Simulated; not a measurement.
The system is CrB2.

```xyz
3
Lattice="2.9700 0.0000 0.0000 -1.4850 2.5721 0.0000 0.0000 0.0000 3.0700" Properties=species:S:1:pos:R:3 pbc="T T T"
Cr    0.0000    0.0000    0.0000
B     1.4850    0.8574    1.5350
B     0.0000    1.7147    1.5350
```

Base run:

* Program: an electronic-structure code
* Functional: r2SCAN
* Potentials or basis: built-in PAW
* Cutoff: 500 eV (not typed: the program's choice for these potentials)
* k mesh: 10 × 10 × 9
* Occupations: gaussian, width 0.05 eV
* Spin: collinear spin, ferromagnetic start
* Starting moments: [3.0, 0.0, 0.0] μB
* Hubbard terms: Cr d U = 4.8 eV

Its results: band gap on the k mesh none (metal or under the smearing width); pressure 28.5 GPa; net moment 2.96 μB per cell; site moments Cr +3.01; B -0.12 μB.

Question: The run is repeated on the same cell with these changes: functional from r2SCAN to LDA; cutoff from 500 eV (not typed: the program's choice for these potentials) to 420 eV (not typed: the program's choice for these potentials); hubbard terms from Cr d U = 4.8 eV to none; hubbard projectors from ortho-atomic (the default) to none. What comes out?

Answer: Band gap on the k mesh none (metal or under the smearing width); pressure -19.5 GPa; net moment 0.91 μB per cell; site moments Cr +0.84; B -0.01 μB.

Several settings changed at once, so the effect can't be laid on one alone.

Caveats: a cell with one magnetic atom can't hold antiferromagnetic order, which such compounds often take; the PAW data sets come from PBE, with cores solved anew for the run's functional, which leaves a small shift of forces and pressure; the magnetic or orbital state may not be the lowest (some runs); the pressure on the cell as given is tens of GPa (some runs); the U is typed as a test and isn't derived for this compound (some runs); so large a pressure means that the cell lies far from this level's equilibrium, or that cutoff or potentials fall short (some runs).

Wall times with 3 atoms in the input: LDA single point, 2.6 s; r2SCAN+U single point, 59 s. They ran on 2 threads of AMD EPYC 7R13 (Zen 3). Launch command: `dft run input.yaml --threads 2 --pin off --max-ram 5632MiB --backend cpu --events-out ev --progress --plain --runs-dir out`. The times give a sense of scale, and aren't a controlled comparison. The hosts were shared, and the program was a development build.
